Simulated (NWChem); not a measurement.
# MoP (P1) in NWChem: convergence with k mesh

Aim: find how far k mesh must go before the results for MoP settle, at PBE. This setting moves, with any that are tied to it; all else stays.

Program: NWChem 7.2.2. These are calculated values, not measurements. Logs are shortened: lines on timing, memory, paths and dates and some standing lists are left out, and cuts for length are marked.

### Step 1. The cell of the first run

The typed cell holds 4 atoms: a = 6.446 Å, b = 3.223 Å, c = 3.191 Å, α = 90.00°, β = 90.00°, γ = 120.00°.

The cell isn't the ideal one: atoms moved at random.

### Step 2. With k mesh 1 × 1 × 1

File mop.nw:

```
start mop
title "MoP converge"
memory 1800 mb
geometry units angstrom nocenter noautosym noautoz print
  system crystal
    lattice_vectors
         6.4460000000    0.0000000000    0.0000000000
        -1.6115000000    2.7911998764    0.0000000000
         0.0000000000    0.0000000000    3.1910000000
  end
  Mo -0.0021440000  0.0061000000  0.0014200000
  Mo  0.4978560000  0.0061000000  0.0014200000
  P   0.1612915000 -0.3260540000  0.4901150000
  P  -0.3387085000 -0.3260540000  0.4901150000
end
nwpw
  simulation_cell
    ngrid 48 24 24
  end
  xc pbe96
  cutoff 30.0
  ewald_ncut 8
  ewald_rcut 3.0
  pseudopotentials
    Mo library TM
    P library TM
  end
  monkhorst-pack 1 1 1
  smear 0.0018375 fermi orbitals 13
  scf pulay alpha 0.3 iterations 5 outer_iterations 1
  loop 10 10
  tolerances 1e-08 1e-08
end
set includestress .true.
task band gradient
```

Potentials or basis: NWChem's TM library (Troullier-Martins).

The run is started by

```bash
$ nwchem mop.nw > mop.out
```

It took 20 s on 1 thread of Arm Neoverse V1, shared host; peak memory 0.1 GiB.

What came out:

```
Free energy            : -947.3654 eV
Pressure               : 14.0 GPa
Largest force          : 1.321 eV/Å
Band gap on the k mesh : 0.30 eV
```

### Step 3. With k mesh 1 × 2 × 2

Edit mop.nw of step 2 so:

```diff
@@ -27,3 +27,8 @@
   end
-  monkhorst-pack 1 1 1
+  brillouin_zone
+    kvector 0.0000000000 0.0000000000 0.0000000000 0.2500000000
+    kvector 0.0000000000 0.0000000000 0.5000000000 0.2500000000
+    kvector 0.0000000000 0.5000000000 0.0000000000 0.2500000000
+    kvector 0.0000000000 0.5000000000 0.5000000000 0.2500000000
+  end
   smear 0.0018375 fermi orbitals 13
```

Potentials or basis: NWChem's TM library (Troullier-Martins).

The run is started by

```bash
$ nwchem mop.nw > mop.out
```

Run time: 59 s. Hardware: 1 thread of Arm Neoverse V1, shared host; peak memory 0.14 GiB.

What came out:

```
Free energy            : -952.0092 eV
Pressure               : 11.1 GPa
Largest force          : 0.874 eV/Å
Band gap on the k mesh : none (metal or under the smearing width)
```

### Step 4. With k mesh 2 × 3 × 2

Edit mop.nw of step 3 so:

```diff
@@ -28,6 +28,10 @@
   brillouin_zone
-    kvector 0.0000000000 0.0000000000 0.0000000000 0.2500000000
-    kvector 0.0000000000 0.0000000000 0.5000000000 0.2500000000
-    kvector 0.0000000000 0.5000000000 0.0000000000 0.2500000000
-    kvector 0.0000000000 0.5000000000 0.5000000000 0.2500000000
+    kvector 0.0000000000 0.0000000000 0.0000000000 0.0833333333
+    kvector 0.0000000000 0.0000000000 0.5000000000 0.0833333333
+    kvector 0.0000000000 0.3333333333 0.0000000000 0.1666666667
+    kvector 0.0000000000 0.3333333333 0.5000000000 0.1666666667
+    kvector 0.5000000000 0.0000000000 0.0000000000 0.0833333333
+    kvector 0.5000000000 0.0000000000 0.5000000000 0.0833333333
+    kvector 0.5000000000 0.3333333333 0.0000000000 0.1666666667
+    kvector 0.5000000000 0.3333333333 0.5000000000 0.1666666667
   end
```

The run is started by

```bash
$ nwchem mop.nw > mop.out
```

It took 1.8 min on 1 thread of Arm Neoverse V1, shared host; peak memory 0.21 GiB.

Results:

* Free energy: -953.1503 eV
* Pressure: 6.1 GPa
* Largest force: 0.847 eV/Å
* Band gap on the k mesh: none (metal or under the smearing width)

### Step 5. With k mesh 2 × 4 × 3

File mop.nw:

```
start mop
title "MoP converge"
memory 1800 mb
geometry units angstrom nocenter noautosym noautoz print
  system crystal
    lattice_vectors
         6.4460000000    0.0000000000    0.0000000000
        -1.6115000000    2.7911998764    0.0000000000
         0.0000000000    0.0000000000    3.1910000000
  end
  Mo -0.0021440000  0.0061000000  0.0014200000
  Mo  0.4978560000  0.0061000000  0.0014200000
  P   0.1612915000 -0.3260540000  0.4901150000
  P  -0.3387085000 -0.3260540000  0.4901150000
end
nwpw
  simulation_cell
    ngrid 48 24 24
  end
  xc pbe96
  cutoff 30.0
  ewald_ncut 8
  ewald_rcut 3.0
  pseudopotentials
    Mo library TM
    P library TM
  end
  brillouin_zone
    kvector 0.0000000000 0.0000000000 0.0000000000 0.0416666667
    kvector 0.0000000000 0.0000000000 0.3333333333 0.0833333333
    kvector 0.0000000000 0.2500000000 0.0000000000 0.0833333333
    kvector 0.0000000000 0.2500000000 0.3333333333 0.0833333333
    kvector 0.0000000000 0.2500000000 -0.3333333333 0.0833333333
    kvector 0.0000000000 0.5000000000 0.0000000000 0.0416666667
    kvector 0.0000000000 0.5000000000 0.3333333333 0.0833333333
    kvector 0.5000000000 0.0000000000 0.0000000000 0.0416666667
    kvector 0.5000000000 0.0000000000 0.3333333333 0.0833333333
    kvector 0.5000000000 0.2500000000 0.0000000000 0.0833333333
    kvector 0.5000000000 0.2500000000 0.3333333333 0.0833333333
    kvector 0.5000000000 0.2500000000 -0.3333333333 0.0833333333
    kvector 0.5000000000 0.5000000000 0.0000000000 0.0416666667
    kvector 0.5000000000 0.5000000000 0.3333333333 0.0833333333
  end
  smear 0.0018375 fermi orbitals 13
  scf pulay alpha 0.3 iterations 5 outer_iterations 1
  loop 10 10
  tolerances 1e-08 1e-08
end
set includestress .true.
task band gradient
```

The run is started by

```bash
$ nwchem mop.nw > mop.out
```

Wall time 3 min (1 thread of Arm Neoverse V1, shared host); peak memory 0.3 GiB.

Results:

```
Free energy            : -954.0079 eV
Pressure               : 1.2 GPa
Largest force          : 0.647 eV/Å
Band gap on the k mesh : none (metal or under the smearing width)
```

### Step 6. With k mesh 2 × 5 × 4

File mop.nw:

```
start mop
title "MoP converge"
memory 1800 mb
geometry units angstrom nocenter noautosym noautoz print
  system crystal
    lattice_vectors
         6.4460000000    0.0000000000    0.0000000000
        -1.6115000000    2.7911998764    0.0000000000
         0.0000000000    0.0000000000    3.1910000000
  end
  Mo -0.0021440000  0.0061000000  0.0014200000
  Mo  0.4978560000  0.0061000000  0.0014200000
  P   0.1612915000 -0.3260540000  0.4901150000
  P  -0.3387085000 -0.3260540000  0.4901150000
end
nwpw
  simulation_cell
    ngrid 48 24 24
  end
  xc pbe96
  cutoff 30.0
  ewald_ncut 8
  ewald_rcut 3.0
  pseudopotentials
    Mo library TM
    P library TM
  end
  brillouin_zone
    kvector 0.0000000000 0.0000000000 0.0000000000 0.0250000000
    kvector 0.0000000000 0.0000000000 0.2500000000 0.0500000000
    kvector 0.0000000000 0.0000000000 0.5000000000 0.0250000000
    kvector 0.0000000000 0.2000000000 0.0000000000 0.0500000000
    kvector 0.0000000000 0.2000000000 0.2500000000 0.0500000000
    kvector 0.0000000000 0.2000000000 0.5000000000 0.0500000000
    kvector 0.0000000000 0.2000000000 -0.2500000000 0.0500000000
    kvector 0.0000000000 0.4000000000 0.0000000000 0.0500000000
    kvector 0.0000000000 0.4000000000 0.2500000000 0.0500000000
    kvector 0.0000000000 0.4000000000 0.5000000000 0.0500000000
    kvector 0.0000000000 0.4000000000 -0.2500000000 0.0500000000
    kvector 0.5000000000 0.0000000000 0.0000000000 0.0250000000
    kvector 0.5000000000 0.0000000000 0.2500000000 0.0500000000
    kvector 0.5000000000 0.0000000000 0.5000000000 0.0250000000
    kvector 0.5000000000 0.2000000000 0.0000000000 0.0500000000
    kvector 0.5000000000 0.2000000000 0.2500000000 0.0500000000
    kvector 0.5000000000 0.2000000000 0.5000000000 0.0500000000
    kvector 0.5000000000 0.2000000000 -0.2500000000 0.0500000000
    kvector 0.5000000000 0.4000000000 0.0000000000 0.0500000000
    kvector 0.5000000000 0.4000000000 0.2500000000 0.0500000000
    kvector 0.5000000000 0.4000000000 0.5000000000 0.0500000000
    kvector 0.5000000000 0.4000000000 -0.2500000000 0.0500000000
  end
  smear 0.0018375 fermi orbitals 13
  scf pulay alpha 0.3 iterations 5 outer_iterations 1
  loop 10 10
  tolerances 1e-08 1e-08
end
set includestress .true.
task band gradient
```

Potentials or basis: NWChem's TM library (Troullier-Martins).

The run is started by

```bash
$ nwchem mop.nw > mop.out
```

Run time: 4.5 min. Hardware: 1 thread of Arm Neoverse V1, shared host; peak memory 0.43 GiB.

Results:

```
Free energy            : -954.1739 eV
Pressure               : 0.7 GPa
Largest force          : 0.706 eV/Å
Band gap on the k mesh : none (metal or under the smearing width)
```

(Continued in part 2 of 2.)
